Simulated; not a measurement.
**Calculated ¹⁷O NMR of the central transition for LiZnSO4F**

Cell: a computed structure from the Materials Project (it need not be an observed phase).

Space group Pnma (No. 62); a = 7.5648, b = 6.3750, c = 7.5792 Å.

```
site  Wyckoff  site symmetry       x       y       z
  Li       4a             -1  0.0000  0.0000  0.0000
  Zn       4c            .m.  0.1419  0.2500  0.2945
   S       4c            .m.  0.3683  0.2500  0.8585
 O13       8d              1  0.1318  0.5631  0.2387
 O21       4c            .m.  0.2067  0.2500  0.9704
 O25       4c            .m.  0.0304  0.2500  0.5341
   F       4c            .m.  0.4005  0.2500  0.3638
```

One atom of each set is listed.

Method: Kohn–Sham DFT, PBE, plane waves and PAW, scalar-relativistic, 420 eV cutoff, Γ-centred 3×3×3 k-points, Fermi–Dirac smearing 0.02 eV.

¹⁷O has I = 5/2 and Q = -25.58 mb (Pyykkö 2018); at 16.4 T its Larmor frequency is ν₀ = 94.7 MHz. Only the quadrupole interaction is simulated: positions count from each site's isotropic chemical shift, and shift anisotropy, dipolar and J coupling are left out.

Task: Simulate the second-order pattern (static powder, Gaussian broadening 2 kHz) of site O13 (1 S at 1.50 Å, 1 Zn at 2.04 Å, 1 Li at 2.10 Å).

Result: The calculation gives C_Q = -9.03 MHz and η = 0.31, so ν_Q = 1.35 MHz and the centre of gravity lies at -56.3 ppm (-5.33 kHz).

```tsv
offset (kHz)	height
-24.73	0
-23.74	4
-22.75	19
-21.75	39
-20.76	49
-19.77	52
-18.77	55
-17.78	58
-16.79	61
-15.79	65
-14.80	71
-13.81	80
-12.81	93
-11.82	100
-10.83	90
-9.83	78
-8.84	71
-7.85	67
-6.85	64
-5.86	62
-4.87	61
-3.87	60
-2.88	59
-1.89	59
-0.89	58
0.10	55
1.09	50
2.09	49
3.08	52
4.07	56
5.07	63
6.06	75
7.05	92
8.05	93
9.04	72
10.03	55
11.03	40
12.02	18
13.01	4
14.01	0
```

At O13 V_zz points along its shortest bond, to S (within 6°).

The largest force is 0.4 eV/Å, so the atoms aren't at the calculated equilibrium and relaxing them would move these values.

Timing: the run behind this (32 atoms in its input) took 53 s on one thread of Arm Neoverse V2. The command was `dft run input.yaml --threads 1 --pin off --max-ram 2560MiB --backend cpu --events-out ev --progress --plain --runs-dir out`. The host was shared, and the program was a development build.
